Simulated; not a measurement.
ZrO2 (P2_1/c): zone-centre phonons and dielectric response

From the experimental literature:
- Raman mode: 190 cm⁻¹ (Ag; 300 K; Raman spectroscopy, 632 nm; powder; one value given for two samples; 900A contains some tetragonal phase; “Dominating role of crystal structure over defect chemistry in black and white zirconia on visible light photocatalytic activity”, 2018, pmc:5882956)
- Raman mode: 346 cm⁻¹ (Ag; 300 K; Raman spectroscopy, 632 nm; powder; one value given for two samples; 900A contains some tetragonal phase; “Dominating role of crystal structure over defect chemistry in black and white zirconia on visible light photocatalytic activity”, 2018, pmc:5882956)
- Raman mode: 501 cm⁻¹ (Bg; 300 K; Raman spectroscopy, 632 nm; powder; one value given for two samples; 900A contains some tetragonal phase; “Dominating role of crystal structure over defect chemistry in black and white zirconia on visible light photocatalytic activity”, 2018, pmc:5882956)
- Raman mode: 637 cm⁻¹ (Ag; 300 K; Raman spectroscopy, 632 nm; powder; overlaps a tetragonal-phase line; 900A contains some tetragonal phase; “Dominating role of crystal structure over defect chemistry in black and white zirconia on visible light photocatalytic activity”, 2018, pmc:5882956)
- infrared mode: about 750 cm⁻¹ (Zr-O vibration of monoclinic phase; FTIR transmission in KBr; powder; powder absorption band in KBr, read for several samples, some with tetragonal phase; “Dominating role of crystal structure over defect chemistry in black and white zirconia on visible light photocatalytic activity”, 2018, pmc:5882956)

Perturbation theory with PBEsol on the PBEsol cell, ground state and force constants on a 4×4×4 mesh. Calculated for a static, non-magnetic cell.

The symmetry is P2_1/c (No. 14, monoclinic); a = 5.128 Å, b = 5.211 Å, c = 5.296 Å, β = 99.6° in the conventional setting, 11.63 Å³ an atom. Zr is surrounded by 7 O at 2.05–2.25 Å; O is surrounded by 4 Zr at 2.15–2.25 Å; O is surrounded by 3 Zr at 2.05–2.15 Å.

```yaml
crystal:
  lattice:
    - [5.12838, 0.00000, -0.01985]
    - [0.00000, 5.21099, 0.00000]
    - [-0.86475, 0.00000, 5.22499]
  atoms:
    - { symbol: Zr, position: [0.27718, 0.04326, 0.20939] }
    - { symbol: Zr, position: [0.72282, 0.54326, 0.29061] }
    - { symbol: Zr, position: [0.72282, 0.95674, 0.79061] }
    - { symbol: Zr, position: [0.27718, 0.45674, 0.70939] }
    - { symbol: O, position: [0.44863, 0.75771, 0.47960] }
    - { symbol: O, position: [0.55137, 0.25771, 0.02040] }
    - { symbol: O, position: [0.55137, 0.24229, 0.52040] }
    - { symbol: O, position: [0.44863, 0.74229, 0.97960] }
    - { symbol: O, position: [0.06991, 0.33630, 0.34145] }
    - { symbol: O, position: [0.93009, 0.83630, 0.15855] }
    - { symbol: O, position: [0.93009, 0.66370, 0.65855] }
    - { symbol: O, position: [0.06991, 0.16370, 0.84145] }
```

Optical modes without the longitudinal term:
```
ω (cm⁻¹)  degeneracy  IR intensity, summed over the level ((D/Å)²/amu)
     106           1                                              0.00
     168           1                                              0.00
     174           1                                              0.00
     175           1                                              0.07
     183           1                                              0.00
     220           1                                              0.00
     220           1                                             17.22
     238           1                                              0.01
     249           1                                             19.15
     297           1                                              2.54
     308           1                                              0.00
     310           1                                             71.96
     313           1                                              0.00
     325           1                                              0.00
     338           1                                              0.00
     341           1                                             30.10
     349           1                                             55.11
     376           1                                              0.00
     378           1                                              0.00
     391           1                                             52.13
     405           1                                             30.69
     460           1                                              0.00
     469           1                                             18.67
     476           1                                             30.84
     481           1                                              0.00
     526           1                                              0.00
     537           1                                              0.00
     562           1                                             14.49
     592           1                                              0.00
     619           1                                              0.00
     627           1                                              0.12
     704           1                                             18.19
     737           1                                              0.00
```

All optical modes at Γ are real, from 106 to 737 cm⁻¹ without the longitudinal term; this says nothing of other wave vectors. With the long-range field the highest mode reaches 794 cm⁻¹. Of the real levels 15 are infrared active, the strongest at 310 cm⁻¹.

The electronic dielectric tensor ε∞ is a tensor with principal values 5.00, 5.46, 5.47. With the ions relaxed, ε⁰ is a tensor with principal values 16.8, 21.4, 23.4. Born charges, averaged over directions: Zr +5.31, O -2.69 to -2.62 e.

For comparison, on the r2SCAN cell the mean ε∞ is 4.86 with r2SCAN (ground state on 4×4×4; least gap 4.15 eV), 5.25 with PBE (ground state on 4×4×4; least gap 3.66 eV).

Calculation and measurement side by side:
- Raman mode at 190 cm⁻¹ (Ag): the nearest PBEsol mode at Γ lies at 183 cm⁻¹ (-3.6 %).
- Raman mode at 346 cm⁻¹ (Ag): the nearest PBEsol mode at Γ lies at 338 cm⁻¹ (-2.4 %).
- Raman mode at 501 cm⁻¹ (Bg): the nearest PBEsol mode at Γ lies at 481 cm⁻¹ (-4.1 %).
- Raman mode at 637 cm⁻¹ (Ag): the nearest PBEsol mode at Γ lies at 619 cm⁻¹ (-2.9 %).
- Infrared mode at 750 cm⁻¹ (Zr-O vibration of monoclinic phase): the nearest PBEsol mode at Γ lies at 704 cm⁻¹ (-6.2 %).
Reports marked as nanostructured, strained, doped, implanted or mixed samples, and transport gaps, were set aside. Modes are paired by degeneracy and infrared activity, where the label gives them, and frequency; they are harmonic.

Cost: 8 timed runs behind this took 16 s to 3.2 min of wall time each (median 47 s), on 4 threads of Intel Xeon Platinum 8259CL (Skylake/Cascade Lake). Of these: PBE band structure (12 atoms), 16 s; r2SCAN single point (12 atoms), 24 s; PBE relaxation (12 atoms), 35 s; PBEsol relaxation (12 atoms), 36 s; r2SCAN relaxation (12 atoms), 58 s; PBEsol phonon run, 2.8 min. Launch command: `dft run input.yaml --threads 4 --pin off --max-ram 7372MiB --backend cpu --events-out ev --progress --plain --runs-dir out`. Each time covers all that its run computed. The hosts were shared with other jobs. The program was a development build.
